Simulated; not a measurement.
The system is I.

```xyz
4
Lattice="3.6350 -2.3950 0.0000 3.6350 2.3950 0.0000 0.0000 0.0000 9.7934" Properties=species:S:1:pos:R:3 pbc="T T T"
I     3.6350   -0.7152    3.7646
I     3.6350    1.6799    1.1321
I     3.6350    0.7152    6.0288
I     3.6350   -1.6799    8.6613
```

```yaml
Program: an electronic-structure code
Task: relaxation of cell and atoms
Functional: PBE
Potentials_or_basis: JTH PAW
Cutoff: "480 eV (not typed: the program's choice for these potentials)"
k_mesh: 7 × 7 × 3
Occupations: fermi-dirac, width 0.05 eV
Spin: no spin polarisation
```

At the start: volume 42.63 Å³/atom.

Q: How do energy, volume and symmetry change on relaxing?

A: It ends after 11 steps and the volume is 51.01 Å³/atom (+19.6 %); space group Cmce (No. 64, to 0.05 Å).

Step by step:
```tsv
step	energy change (eV)	largest force (eV/Å)	volume (Å³)
1	0.0000	0.9979	170.52
2	-0.1474	0.2107	175.43
3	-0.1930	0.0562	178.93
4	-0.2140	0.0429	182.10
5	-0.2318	0.0097	188.05
6	-0.2367	0.0526	196.33
7	-0.2396	0.0099	199.23
8	-0.2401	0.0048	202.10
9	-0.2402	0.0018	203.54
10	-0.2402	0.0001	204.03
11	-0.2419	0.0003	204.03
```

Final structure:
```cif
data_structure
_symmetry_space_group_name_H-M 'P 1'
_symmetry_Int_Tables_number 1
_cell_length_a 5.0772
_cell_length_b 5.0772
_cell_length_c 9.7882
_cell_angle_alpha 90.000
_cell_angle_beta 90.000
_cell_angle_gamma 53.961
_cell_volume 204.03
loop_
_atom_site_label
_atom_site_type_symbol
_atom_site_fract_x
_atom_site_fract_y
_atom_site_fract_z
_atom_site_occupancy
I1 I 0.66305 0.33695 0.37748 1
I2 I 0.16305 0.83695 0.12252 1
I3 I 0.33695 0.66305 0.62252 1
I4 I 0.83695 0.16305 0.87748 1
```

Caveat: the volume moved by over 15 %; the plane-wave basis is chosen anew once the cell has moved, so the energies of steps on either side of that aren't comparable.

Timing: the PBE cell relaxation behind this (4 atoms in its input) took 39 s on 2 threads of Arm Neoverse V1, with a peak memory of 0.48 GiB. Launch command: `dft run input.yaml --threads 2 --pin off --max-ram 5632MiB --backend cpu --events-out ev --progress --plain --runs-dir out`. The host was shared, so the time is rough. The program was a development build.
